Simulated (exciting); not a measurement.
# TiRh (P4/mmm) in exciting: equation of state

Aim: energy against volume of TiRh in PBE, for its equilibrium volume and stiffness.

All numbers are computed with exciting sodium; they aren't measurements. Logs are shortened: lines on timing, memory, paths and dates and some standing lists are left out, and cuts for length are marked.

**1. The crystal as given**

Symmetry: P4/mmm, No. 123, tetragonal system. The conventional cell has a = 2.988 Å, b = 2.988 Å, c = 3.350 Å, α = 90.00°, β = 90.00°, γ = 90.00°. Rh (site symmetry 4/mmm) is surrounded by 8 Ti at 2.70 Å and 4 Rh at 2.99 Å. Around Ti (site symmetry 4/mmm) lie 8 Rh at 2.70 Å and 4 Ti at 2.99 Å.

**2. Equation of state, PBE, 14.06 Å³/atom (volume scaled by 0.94)**

Input file input.xml:

```xml
<input>
  <title>TiRh</title>
  <structure speciespath="./" tshift="false">
    <crystal scale="1">
      <basevect>5.531234589270 0.000000000000 0.000000000000</basevect>
      <basevect>0.000000000000 5.531234589270 0.000000000000</basevect>
      <basevect>0.000000000000 0.000000000000 6.201350694222</basevect>
    </crystal>
    <species speciesfile="Rh.xml" rmt="2.3">
      <atom coord="0.000000000000 0.000000000000 0.000000000000"/>
    </species>
    <species speciesfile="Ti.xml" rmt="2">
      <atom coord="0.500000000000 0.500000000000 0.500000000000"/>
    </species>
  </structure>
  <groundstate do="fromscratch" ngridk="9 9 8" rgkmax="9" gmaxvr="14" lmaxapw="10" lmaxmat="10" lmaxvr="8" xctype="GGA_PBE" stype="Fermi Dirac" swidth="0.00183747" nempty="18" ValenceRelativity="iora*" epsengy="1e-05" epspot="1e-05" maxscl="60" outputlevel="normal"/>
</input>
```

Potentials or basis: all-electron LAPW+lo, shipped species files, valence relativity iora*.

On the command line:

```console
> OMP_NUM_THREADS=1 exciting_smp
```

INFO.OUT:

```text
================================================================================
EXCITING SODIUM started
[... 10 lines left out ...]

 Lattice vectors (cartesian) :
      5.5312345893      0.0000000000      0.0000000000
      0.0000000000      5.5312345893      0.0000000000
      0.0000000000      0.0000000000      6.2013506942

 Reciprocal lattice vectors (cartesian) :
      1.1359462713      0.0000000000      0.0000000000
      0.0000000000      1.1359462713      0.0000000000
      0.0000000000      0.0000000000      1.0131962563

 Unit cell volume                           :     189.7275715957
 Brillouin zone volume                      :       1.3074020363

 Species :    1 (Rh)
     parameters loaded from                 :    Rh.xml
     name                                   :    rhodium
     nuclear charge                         :     -45.00000000
     electronic charge                      :      45.00000000
     atomic mass                            :  187585.25100000
     muffin-tin radius                      :       2.30000000
     # of radial points in muffin-tin       :     400

     atomic positions (lattice) :
       1 :   0.00000000  0.00000000  0.00000000

 Species :    2 (Ti)
     parameters loaded from                 :    Ti.xml
     name                                   :    titanium
     nuclear charge                         :     -22.00000000
     electronic charge                      :      22.00000000
     atomic mass                            :   87256.20311000
     muffin-tin radius                      :       2.00000000
     # of radial points in muffin-tin       :     350

     atomic positions (lattice) :
       1 :   0.50000000  0.50000000  0.50000000

 Total number of atoms per unit cell        :       2

 Spin treatment                             :    spin-unpolarised

 Number of Bravais lattice symmetries       :      16
 Number of crystal symmetries               :      16

 k-point grid                               :       9    9    8
 Total number of k-points                   :      75
 k-point set is reduced with crystal symmetries

 R^MT_min * |G+k|_max (rgkmax)              :       9.00000000
 Species with R^MT_min                      :       2 (Ti)
 Maximum |G+k| for APW functions            :       4.50000000
 Maximum |G| for potential and density      :      14.00000000

 G-vector grid sizes                        :      25    25    30
 Total number of G-vectors                  :    8803

 Maximum angular momentum used for
     APW functions                          :      10
     computing H and O matrix elements      :      10
     potential and density                  :       8
     inner part of muffin-tin               :       2

 Total nuclear charge                       :     -67.00000000
 Total electronic charge                    :      67.00000000
 Total core charge                          :      38.00000000
 Total valence charge                       :      29.00000000

 Number of empty states                     :      18
 Total number of valence states             :      33

 Maximum Hamiltonian size                   :     336
 Maximum number of plane-waves              :     310
 Total number of local-orbitals             :      26

 Exchange-correlation type                  :      20
     Perdew-Burke-Ernzerhof, Phys. Rev. Lett. 77, 3865 (1996)
     Generalised gradient approximation (GGA)

 Smearing scheme                            :    Fermi-Dirac
 Smearing width                             :       0.00183747

 Using multisecant Broyden potential mixing
[... 16 lines left out ...]
+ SCF iteration number :    1                                                  +
++++++++++++++++++++++++++++++++++++++++++++++++++++++++++++++++++++++++++++++++
 Total energy                               :     -5621.32949108
 _______________________________________________________________
 Fermi energy                               :         0.48520927
 Kinetic energy                             :      5860.51118285
 Coulomb energy                             :    -11301.14509449
 Exchange energy                            :      -177.31942138
 Correlation energy                         :        -3.37615806

 DOS at Fermi energy (states/Ha/cell)       :        75.70015651

 Electron charges :
     core                                   :        38.00000000
     core leakage                           :         0.00000026
     valence                                :        29.00000000
     interstitial                           :         4.60899344
     charge in muffin-tin spheres :
                  atom     1    Rh          :        42.67989141
                  atom     2    Ti          :        19.71111516
     total charge in muffin-tins            :        62.39100656
     total charge                           :        67.00000000

++++++++++++++++++++++++++++++++++++++++++++++++++++++++++++++++++++++++++++++++
+ SCF iteration number :    2                                                  +
++++++++++++++++++++++++++++++++++++++++++++++++++++++++++++++++++++++++++++++++
 Total energy                               :     -5645.80325953
 _______________________________________________________________
 Fermi energy                               :         0.47777996
 Kinetic energy                             :      5845.36482546
 Coulomb energy                             :    -11309.84844870
 Exchange energy                            :      -177.94348820
 Correlation energy                         :        -3.37614810

 DOS at Fermi energy (states/Ha/cell)       :        48.00833569

 Electron charges :
     core                                   :        38.00000000
     core leakage                           :         0.00000024
     valence                                :        29.00000000
     interstitial                           :         4.10403203
     charge in muffin-tin spheres :
                  atom     1    Rh          :        43.80108345
                  atom     2    Ti          :        19.09488452
     total charge in muffin-tins            :        62.89596797
     total charge                           :        67.00000000

 RMS change in effective potential (target) :  0.134591      ( 0.100000E-04)
 Absolute change in total energy   (target) :   24.4738      ( 0.100000E-04)
 Charge distance                   (target) :  0.337143E-01  ( 0.100000E-04)

++++++++++++++++++++++++++++++++++++++++++++++++++++++++++++++++++++++++++++++++
+ SCF iteration number :    3                                                  +
++++++++++++++++++++++++++++++++++++++++++++++++++++++++++++++++++++++++++++++++
 Total energy                               :     -5636.34137156
 _______________________________________________________________
 Fermi energy                               :         0.47205449
 Kinetic energy                             :      5851.73084109
 Coulomb energy                             :    -11306.94943607
 Exchange energy                            :      -177.74780999
 Correlation energy                         :        -3.37496660

 DOS at Fermi energy (states/Ha/cell)       :        65.10050548

 Electron charges :
     core                                   :        38.00000000
     core leakage                           :         0.00000025
     valence                                :        29.00000000
     interstitial                           :         4.25466176
     charge in muffin-tin spheres :
                  atom     1    Rh          :        43.21365667
                  atom     2    Ti          :        19.53168157
     total charge in muffin-tins            :        62.74533824
     total charge                           :        67.00000000
[... 380 lines left out ...]
 DOS at Fermi energy (states/Ha/cell)       :        65.55278316

 Electron charges :
     core                                   :        38.00000000
     core leakage                           :         0.00000024
     valence                                :        29.00000000
     interstitial                           :         4.15450820
     charge in muffin-tin spheres :
                  atom     1    Rh          :        43.31448703
                  atom     2    Ti          :        19.53100477
     total charge in muffin-tins            :        62.84549180
     total charge                           :        67.00000000

 RMS change in effective potential (target) :  0.354730E-07  ( 0.100000E-04)
 Absolute change in total energy   (target) :  0.396417E-05  ( 0.100000E-04)
 Charge distance                   (target) :  0.609554E-08  ( 0.100000E-04)

++++++++++++++++++++++++++++++++++++++++++++++++++++++++++++++++++++++++++++++++
+ SCF iteration number :   18                                                  +
++++++++++++++++++++++++++++++++++++++++++++++++++++++++++++++++++++++++++++++++
 Total energy                               :     -5639.13957025
 _______________________________________________________________
 Fermi energy                               :         0.47088552
 Kinetic energy                             :      5849.91260580
 Coulomb energy                             :    -11307.82143858
 Exchange energy                            :      -177.85613684
 Correlation energy                         :        -3.37460063

 DOS at Fermi energy (states/Ha/cell)       :        65.55277148

 Electron charges :
     core                                   :        38.00000000
     core leakage                           :         0.00000024
     valence                                :        29.00000000
     interstitial                           :         4.15450797
     charge in muffin-tin spheres :
                  atom     1    Rh          :        43.31448718
                  atom     2    Ti          :        19.53100485
     total charge in muffin-tins            :        62.84549203
     total charge                           :        67.00000000

 RMS change in effective potential (target) :  0.327917E-07  ( 0.100000E-04)
 Absolute change in total energy   (target) :  0.563519E-05  ( 0.100000E-04)
 Charge distance                   (target) :  0.852586E-08  ( 0.100000E-04)

++++++++++++++++++++++++++++++++++++++++++++++++++++++++++++++++++++++++++++++++
| Convergency criteria checked for the last 2 iterations                       +
| Convergence targets achieved. Performing final SCF iteration                 +
++++++++++++++++++++++++++++++++++++++++++++++++++++++++++++++++++++++++++++++++
 Total energy                               :     -5639.13956951
 _______________________________________________________________
 Fermi energy                               :         0.47088552
 Kinetic energy                             :      5849.91260672
 Coulomb energy                             :    -11307.82143873
 Exchange energy                            :      -177.85613688
 Correlation energy                         :        -3.37460063

 DOS at Fermi energy (states/Ha/cell)       :        65.55277477

 Electron charges :
     core                                   :        38.00000000
     core leakage                           :         0.00000024
     valence                                :        29.00000000
     interstitial                           :         4.15450792
     charge in muffin-tin spheres :
                  atom     1    Rh          :        43.31448706
                  atom     2    Ti          :        19.53100501
     total charge in muffin-tins            :        62.84549208
     total charge                           :        67.00000000

++++++++++++++++++++++++++++++++++++++++++++++++++++++++++++++++++++++++++++++++
[... 7 lines left out ...]

--------------------------------------------------------------------------------
- CAUTION! Warnings have been written in file WARNING.OUT !                    -
--------------------------------------------------------------------------------
================================================================================
| EXCITING SODIUM stopped                                                      =
================================================================================
```

It took 4.9 min on 1 thread of Arm Neoverse N1, shared host; peak memory 0.12 GiB.

Results:

```
Free energy                                       : -153448.8247 eV
Band gap on the k mesh                            : none (metal or under the smearing width)
All electrons inside the program's atomic spheres : Rh 43.31; Ti 19.53 (radii Rh 2.3, Ti 2.0 bohr)
```

Caveat: the log's total energy holds no entropy term; the free energy is that total less TS from the occupations.

**3. Equation of state, PBE, 14.36 Å³/atom (volume scaled by 0.96)**

input.xml: that of step 2 with these lines changed.

```diff
@@ -4,5 +4,5 @@
     <crystal scale="1">
-      <basevect>5.531234589270 0.000000000000 0.000000000000</basevect>
-      <basevect>0.000000000000 5.531234589270 0.000000000000</basevect>
-      <basevect>0.000000000000 0.000000000000 6.201350694222</basevect>
+      <basevect>5.570188228949 0.000000000000 0.000000000000</basevect>
+      <basevect>0.000000000000 5.570188228949 0.000000000000</basevect>
+      <basevect>0.000000000000 0.000000000000 6.245023616873</basevect>
     </crystal>
```

Potentials or basis: all-electron LAPW+lo, shipped species files, valence relativity iora*.

On the command line:

```console
> OMP_NUM_THREADS=1 exciting_smp
```

Wall time 4.3 min (1 thread of Arm Neoverse N1, shared host); peak memory 0.12 GiB.

Results (log left out):

```
Free energy                                       : -153448.8691 eV
Band gap on the k mesh                            : none (metal or under the smearing width)
All electrons inside the program's atomic spheres : Rh 43.29; Ti 19.51 (radii Rh 2.3, Ti 2.0 bohr)
```

Caveat: the log's total energy holds no entropy term; the free energy is that total less TS from the occupations.

(Continued in part 2 of 2.)
